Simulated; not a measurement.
# ScC: clamped-ion strain scan

All numbers below come from an electronic-structure code, DFT PBE, scalar-relativistic, plane waves, PAW. The runs took a 420 eV cutoff, a Γ-centred 18×18×18 mesh and Gaussian smearing (0.15 eV). No spin polarisation. Energies are free energies at this smearing, counted from the undisturbed cell; pressure is positive in compression.

Reference structure (as given, not relaxed at this level; it stands at -0.5 GPa, and it needn't be the usual structure):

```xyz
2
Lattice="0.0000 2.3429 2.3429 2.3429 0.0000 2.3429 2.3429 2.3429 0.0000" Properties=species:S:1:pos:R:3 pbc="T T T"
Sc    0.0000    0.0000    0.0000
C     2.3429    2.3429    2.3429
```

The cell is strained by ε times the Voigt pattern (0, 0, 0, 0, 0, 1) (xx, yy, zz, yz, xz, xy; engineering shear) with fractional coordinates fixed. The cell is metallic on the mesh throughout.

```csv
ε,ΔE (meV/atom),"stress summed along the pattern (GPa, tension positive)",pressure (GPa)
-0.0200,0.9,-1.15,-0.4
-0.0100,0.2,-0.58,-0.5
0.0000,0.0,0.00,-0.5
0.0050,0.1,0.29,-0.5
0.0150,0.5,0.87,-0.5
```

Run times: 5 of the runs behind this (PBE single point; inputs of 2 atoms) took 2.3 to 9.4 s of wall time each (median 9.4 s), on one thread (processor not recorded). The program was a development build.
